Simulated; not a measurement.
Starting structure of a cell relaxation (symmetry kept):

```
CELL_PARAMETERS angstrom
5.24545 0.00000 0.00000
-2.62272 4.54269 0.00000
0.00000 0.00000 4.40256
ATOMIC_POSITIONS crystal
Ca 0.00000 0.00000 0.00000
Pd 0.50000 0.00000 0.50000
Pd 0.50000 0.50000 0.50000
Pd 0.00000 0.50000 0.50000
Pd 0.33333 0.66667 0.00000
Pd 0.66667 0.33333 0.00000
```

Theory: DFT PBEsol, scalar-relativistic, plane waves, PAW.

Cutoff 420 eV; k points 12×12×8 on the computed 6-atom cell (Γ-centred); Gaussian smearing, width 0.10 eV; no spin polarisation.

Question: What does it relax to?

Answer: The volume goes up by 0.01 Å³/atom to 17.50 Å³/atom, and the energy falls by 0.3 meV/atom. Final structure:
```
Ca Pd
1.0
     5.25998    0.00000    0.00000
    -2.62999    4.55528    0.00000
     0.00000    0.00000    4.38106
Ca Pd
1 5
Direct
  0.00000 0.00000 0.00000
  0.50000 0.00000 0.50000
  0.50000 0.50000 0.50000
  0.00000 0.50000 0.50000
  0.33333 0.66667 0.00000
  0.66667 0.33333 0.00000
```

Course of the relaxation (steps run on the plane waves of an earlier cell, and the basis is chosen afresh near the end, so energy and pressure can step there; trial steps that raised the energy were taken back; energies are free energies):

```json
{"step": "1", "E − E_final (meV/atom)": "0.3", "P (GPa)": "-0.01", "V (Å³/atom)": "17.48"}
{"step": "2", "E − E_final (meV/atom)": "0.0", "P (GPa)": "0.00", "V (Å³/atom)": "17.49"}
{"step": "3", "E − E_final (meV/atom)": "0.0", "P (GPa)": "0.00", "V (Å³/atom)": "17.50"}
{"step": "4", "E − E_final (meV/atom)": "0.0", "P (GPa)": "0.00", "V (Å³/atom)": "17.50"}
```

A run of the PBEsol cell relaxation behind this (6 atoms in its input) took 2.6 min on one thread of Arm Neoverse V1, with a peak memory of 0.65 GiB. Command: `dft run input.yaml --threads 1 --pin off --max-ram 2560MiB --backend cpu --events-out ev --progress --plain --runs-dir out`. The host was shared, and the program was a development build.
